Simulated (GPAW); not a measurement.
# TiCo3 (Pm-3m) in GPAW: equation of state with r2SCAN

Aim: the equation of state of TiCo3 with r2SCAN.

All numbers are computed with GPAW 26.7.0; they aren't measurements. Logs are shortened: lines on timing, memory, paths and dates and some standing lists are left out, and cuts for length are marked. The log counts tension as positive stress, the text compression.

### 1 The crystal as given

The structure is cubic, space group Pm-3m (No. 221). The conventional cell has a = 3.571 Å, b = 3.571 Å, c = 3.571 Å, α = 90.00°, β = 90.00°, γ = 90.00°. Around Co (site symmetry 4/mmm) lie 8 Co at 2.53 Å and 4 Ti at 2.53 Å. Ti (site symmetry m-3m) has 12 Co at 2.53 Å as nearest neighbours.

### 2 Equation of state, r2SCAN, collinear spin, ferromagnetic start

Input file run.py:

```python
from ase import Atoms
from ase.eos import EquationOfState
from ase.io import Trajectory
from ase.units import GPa
from gpaw import GPAW, PW

atoms = Atoms(['Co', 'Co', 'Co', 'Ti'],
              cell=[[3.571, 0.0, 0.0],
                    [0.0, 3.571, 0.0],
                    [0.0, 0.0, 3.571]],
              scaled_positions=[[0.5, 0.5, 0.0],
                                [0.5, 0.0, 0.5],
                                [0.0, 0.5, 0.5],
                                [0.0, 0.0, 0.0]],
              pbc=True)
atoms.set_initial_magnetic_moments([2.0, 2.0, 2.0, 1.0])

traj = Trajectory('eos.traj', 'w')
volumes, energies = [], []
for x in [0.94, 0.96, 0.98, 1.0, 1.02, 1.04, 1.06]:
    a = atoms.copy()
    a.set_cell(atoms.cell * x**(1 / 3), scale_atoms=True)
    calc = GPAW(mode=PW(600),
                xc='MGGA_X_R2SCAN+MGGA_C_R2SCAN',
                kpts={'size': (6, 6, 6), 'gamma': True},
                occupations={'name': 'fermi-dirac', 'width': 0.05},
                nbands=39,
                convergence={'density': 1e-05, 'energy': 1e-05},
                maxiter=150,
                txt=f'eos-{x:.2f}.txt')
    a.calc = calc
    energies.append(a.get_potential_energy(force_consistent=True))
    volumes.append(a.get_volume())
    p = -a.get_stress()[:3].mean() / GPa
    calc.write(f'eos-{x:.2f}.gpw')
    traj.write(a)
    print(f'{x:.2f} {volumes[-1]:10.4f} A^3 {energies[-1]:14.6f} eV {p:9.3f} GPa', flush=True)

v0, e0, B = EquationOfState(volumes, energies, eos='birchmurnaghan').fit()
print(f'V0 = {v0:.4f} A^3, E0 = {e0:.6f} eV, B0 = {B / GPa:.2f} GPa')
```

Potentials or basis: GPAW PAW data sets (gpaw-data 1.2.1), pw.

Launch:

```
> OMP_NUM_THREADS=1 python run.py
```

What it wrote:

```text
__  _  _
 | _ |_)|_||  |
 |__||  | ||/\| - 26.7.0

Input parameters:
  mode=PW(ecut=600.0),
  convergence={'density': 1e-05, 'energy': 1e-05},
  kpts=MonkhorstPack(size=(6, 6, 6), gamma=True),
  maxiter=150,
  nbands=39,
  occupations=Occupations(name='fermi-dirac', width=0.05),
  xc=XC(name='MGGA_X_R2SCAN+MGGA_C_R2SCAN')

Diagonalizing LCAO Hamiltonian
Converting LCAO to pw mode
   .--------.
  /|        |
 * |        |
 |Co        |
 | .--Co----.
 |/    Co  /
 Ti-------*

Atoms  # Å, Bohr magnetons
|   | symbol |        x |        y |        z |    initial magnetic moments |
|---|--------|----------|----------|----------|-----------------------------|
| 0 |     Co | 1.749051 | 1.749051 | 0.000000 | ( 0.0000,  0.0000,  2.0000) |
| 1 |     Co | 1.749051 | 0.000000 | 1.749051 | ( 0.0000,  0.0000,  2.0000) |
| 2 |     Co | 0.000000 | 1.749051 | 1.749051 | ( 0.0000,  0.0000,  2.0000) |
| 3 |     Ti | 0.000000 | 0.000000 | 0.000000 | ( 0.0000,  0.0000,  1.0000) |

Unit cell  # Å
| periodic |        x |        y |        z |  lengths |    angles |
|----------|----------|----------|----------|----------|-----------|
|      yes | 3.498102 | 0.000000 | 0.000000 | 3.498102 | 90.000000 |
|      yes | 0.000000 | 3.498102 | 0.000000 | 3.498102 | 90.000000 |
|      yes | 0.000000 | 0.000000 | 3.498102 | 3.498102 | 90.000000 |

Number of symmetries: 48
Symmetry operations  # r_c * U_cc + t_c -> r_c
|    | kind |            matrix            |
|----|------|------------------------------|
|  0 |  E   |  1, 0, 0,  0, 1, 0,  0, 0, 1 |
|  1 |  σ   |  1, 0, 0,  0, 1, 0,  0, 0,-1 |
|  2 |  σ   |  1, 0, 0,  0, 0, 1,  0, 1, 0 |
|  3 |  C4  |  1, 0, 0,  0, 0, 1,  0,-1, 0 |
|  4 |  C4  |  1, 0, 0,  0, 0,-1,  0, 1, 0 |
|  5 |  σ   |  1, 0, 0,  0, 0,-1,  0,-1, 0 |
|  6 |  σ   |  1, 0, 0,  0,-1, 0,  0, 0, 1 |
|  7 |  C2  |  1, 0, 0,  0,-1, 0,  0, 0,-1 |
|  8 |  σ   |  0, 1, 0,  1, 0, 0,  0, 0, 1 |
|  9 |  C2  |  0, 1, 0,  1, 0, 0,  0, 0,-1 |
| 10 |  C3  |  0, 1, 0,  0, 0, 1,  1, 0, 0 |
| 11 |  S6  |  0, 1, 0,  0, 0, 1, -1, 0, 0 |
| 12 |  S6  |  0, 1, 0,  0, 0,-1,  1, 0, 0 |
| 13 |  C3  |  0, 1, 0,  0, 0,-1, -1, 0, 0 |
| 14 |  C4  |  0, 1, 0, -1, 0, 0,  0, 0, 1 |
| 15 |  S4  |  0, 1, 0, -1, 0, 0,  0, 0,-1 |
| 16 |  C3  |  0, 0, 1,  1, 0, 0,  0, 1, 0 |
| 17 |  S6  |  0, 0, 1,  1, 0, 0,  0,-1, 0 |
| 18 |  σ   |  0, 0, 1,  0, 1, 0,  1, 0, 0 |
| 19 |  C4  |  0, 0, 1,  0, 1, 0, -1, 0, 0 |
| 20 |  C2  |  0, 0, 1,  0,-1, 0,  1, 0, 0 |
| 21 |  S4  |  0, 0, 1,  0,-1, 0, -1, 0, 0 |
| 22 |  S6  |  0, 0, 1, -1, 0, 0,  0, 1, 0 |
| 23 |  C3  |  0, 0, 1, -1, 0, 0,  0,-1, 0 |
| 24 |  S6  |  0, 0,-1,  1, 0, 0,  0, 1, 0 |
| 25 |  C3  |  0, 0,-1,  1, 0, 0,  0,-1, 0 |
| 26 |  C4  |  0, 0,-1,  0, 1, 0,  1, 0, 0 |
| 27 |  σ   |  0, 0,-1,  0, 1, 0, -1, 0, 0 |
| 28 |  S4  |  0, 0,-1,  0,-1, 0,  1, 0, 0 |
| 29 |  C2  |  0, 0,-1,  0,-1, 0, -1, 0, 0 |
| 30 |  C3  |  0, 0,-1, -1, 0, 0,  0, 1, 0 |
| 31 |  S6  |  0, 0,-1, -1, 0, 0,  0,-1, 0 |
| 32 |  C4  |  0,-1, 0,  1, 0, 0,  0, 0, 1 |
[... 103 lines left out ...]
    |------|--------|-------------|----------|
    |   3s |  2.000 |     -62.623 |    1.270 |
    |   4s |  2.000 |      -4.466 |    1.270 |
    |   3p |  6.000 |     -38.862 |    1.058 |
    |   4p |  0.000 |      -1.466 |    1.058 |
    |   3d |  2.000 |      -4.258 |    1.058 |
    |    d |        |      22.953 |    1.058 |

    Using partial waves for Ti as LCAO basis

Reference energy: -136932.143999  # eV

eigensolver:
  PPCG
  Converge bands: occupied
  niter=2

density mixing:
  MSR1-Mixer
  Pratt-step length: 0.05
  Maximum mixing coefficient: 0.75
  Old densities: 10
  SVD Regularization: 0.005
  Good broyden scale: 1.0
  Trust region scale: 1.0
  Backstep threshold: 4.0
  History deletion threshold: 6.0
  Fourier metric: weight=20.0, sigma=0.015

occupation numbers:
  Fermi-Dirac:
    width: 0.0500  # eV

poisson solver:
  ecut: 4800.0  # eV

xc functional:
  name: MGGA_X_R2SCAN+MGGA_C_R2SCAN with 2 nearest neighbor stencil

convergence criteria:
- Maximum integral of absolute [dens]ity change: 1e-05 electrons / valence electron
- Maximum [total energy] change in last 3 cyles: 1e-05 eV / valence electron
- Maximum integral of absolute [eigenst]ate change: 4e-08 eV^2 / valence electron
maximum number of iterations: 150

SCF iterations
|iter     | |      energy | eigst |  dens |  magmom |
|---------|-|-------------|-------|-------|---------|
|iter:   1| |  -53.101932 | +0.39 |       |  +7.0143|
|iter:   2| |  -51.864458 | -1.06 | -0.83 |  +6.8131|
|iter:   3| |  -68.505500 | -0.43 | -0.84 |  +3.7414|
|iter:   4| |  -54.736892 | -0.67 | -0.48 |  +5.3167|
|iter:   5| |  -53.180941 | -1.69 | -0.75 |  +4.3735|
|iter:   6| |  -52.970475 | -2.07 | -1.08 |  +2.9228|
|iter:   7| |  -52.918982 | -3.05 | -1.61 |  +2.8732|
|iter:   8| |  -52.891689 | -2.58 | -1.75 |  +2.7649|
|iter:   9| |  -52.899286 | -3.87 | -2.19 |  +2.7634|
|iter:  10| |  -52.901396 | -4.11 | -2.42 |  +2.7614|
|iter:  11| |  -52.901661 | -5.07 | -2.74 |  +2.7523|
|iter:  12| |  -52.901764c| -5.31 | -3.10 |  +2.7429|
|iter:  13| |  -52.901778c| -6.34 | -3.73 |  +2.7408|
|iter:  14| |  -52.901778c| -7.15 | -4.20 |  +2.7404|
|iter:  15| |  -52.901779c| -7.92c| -4.61 |  +2.7407|
|iter:  16| |  -52.901779c| -8.43c| -5.36c|  +2.7407|

Converged in 16 steps
Energy contributions relative to reference atoms: (reference = -136932.143999)

Energy contributions:
  Kinetic:          63.429330
  Coulomb:         -52.742323
  Zero:             -0.340818
  External:          0.000000
  Xc:              -63.235378
  Entropy:          -0.025178
  Spinorbit:         0.000000
  ----------------------------
  Free energy:     -52.914368
  Extrapolated:    -52.901779

dipole moment: (-20.596601, -20.596601, -20.596601)  # |e|*Ang

Total magnetic moment: (0.000000, 0.000000, 2.740717)

Local magnetic moments
|        x |        y |         z |
|----------|----------|-----------|
| 0.000000 | 0.000000 |  1.232513 |  # Co   0
| 0.000000 | 0.000000 |  1.232513 |  # Co   1
| 0.000000 | 0.000000 |  1.232513 |  # Co   2
| 0.000000 | 0.000000 | -0.485272 |  # Ti   3

Fermi level: 11.913
Eigenvalues  # (at kpt = [0.000, 0.000, 0.000])
| band index |      eig [eV] | occ [0-1] |      eig [eV] | occ [0-1] |
|------------|---------------|-----------|---------------|-----------|
|          0 |       -46.678 |     1.000 |       -47.330 |     1.000 |
|        ... |               |           |               |           |
|          9 |         7.144 |     1.000 |         7.902 |     1.000 |
|         10 |         7.144 |     1.000 |         7.902 |     1.000 |
|         11 |         9.525 |     1.000 |        10.614 |     1.000 |
|         12 |         9.525 |     1.000 |        10.614 |     1.000 |
|         13 |         9.525 |     1.000 |        10.614 |     1.000 |
|         14 |        10.364 |     1.000 |        12.520 |     0.000 |
[... 8 lines left out ...]
|         23 |        15.155 |     0.000 |        14.926 |     0.000 |
|         24 |        15.155 |     0.000 |        14.926 |     0.000 |
|        ... |               |           |               |           |
|         38 |        40.662 |     0.000 |        40.674 |     0.000 |

No gap
No difference between direct/indirect transitions

Stress tensor  # eV/Ang^3
|         x |         y |         z |
|-----------|-----------|-----------|
| -0.116209 |  0.000000 |  0.000000 |
|  0.000000 | -0.116209 |  0.000000 |
|  0.000000 |  0.000000 | -0.116209 |

# Writing to eos-0.94.gpw (mode='')
```

stdout:

```text
0.94    42.8053 A^3     -52.914368 eV    18.619 GPa
0.96    43.7160 A^3     -53.011426 eV    12.766 GPa
0.98    44.6268 A^3     -53.076455 eV     7.501 GPa
1.00    45.5375 A^3     -53.113092 eV     2.810 GPa
1.02    46.4483 A^3     -53.124408 eV    -1.396 GPa
1.04    47.3590 A^3     -53.112406 eV    -5.179 GPa
1.06    48.2698 A^3     -53.080985 eV    -8.526 GPa
V0 = 46.4226 A^3, E0 = -53.124209 eV, B0 = 203.71 GPa
```

eos-0.96.txt:

```text
SCF iterations
|iter     | |      energy | eigst |  dens |  magmom |
|---------|-|-------------|-------|-------|---------|
|iter:   1| |  -53.250712 | +0.39 |       |  +7.0143|
|iter:   2| |  -51.978760 | -1.07 | -0.83 |  +6.8150|
|iter:   3| |  -68.906018 | -0.42 | -0.84 |  +3.5419|
|iter:   4| |  -55.783192 | -0.62 | -0.47 |  +5.2517|
|iter:   5| |  -53.386639 | -1.65 | -0.72 |  +4.3981|
[... 62 lines left out ...]
|         38 |        40.023 |     0.000 |        40.025 |     0.000 |

No gap
No difference between direct/indirect transitions

Stress tensor  # eV/Ang^3
|         x |         y |         z |
|-----------|-----------|-----------|
| -0.079679 |  0.000000 |  0.000000 |
|  0.000000 | -0.079679 |  0.000000 |
|  0.000000 |  0.000000 | -0.079679 |

# Writing to eos-0.96.gpw (mode='')
```

Wall time 52 min (1 thread of Intel Xeon at 2.50GHz (Skylake/Cascade Lake), shared host); peak memory 1.2 GiB.

Results:

| Item | Value |
| --- | --- |
| Equilibrium volume | 11.61 Å³/atom (rough: see the caveat) |
| Bulk modulus | 204 GPa (rough) |

Energy against volume, from the lowest point:
| volume (Å³/atom) | energy (meV/atom) |
| --- | --- |
| 10.701 | 52.51 |
| 10.929 | 28.25 |
| 11.157 | 11.99 |
| 11.384 | 2.83 |
| 11.612 | 0.00 |
| 11.840 | 3.00 |
| 12.067 | 10.86 |

Caveat: the PAW data sets were made with another functional, which shifts forces and pressure a little.
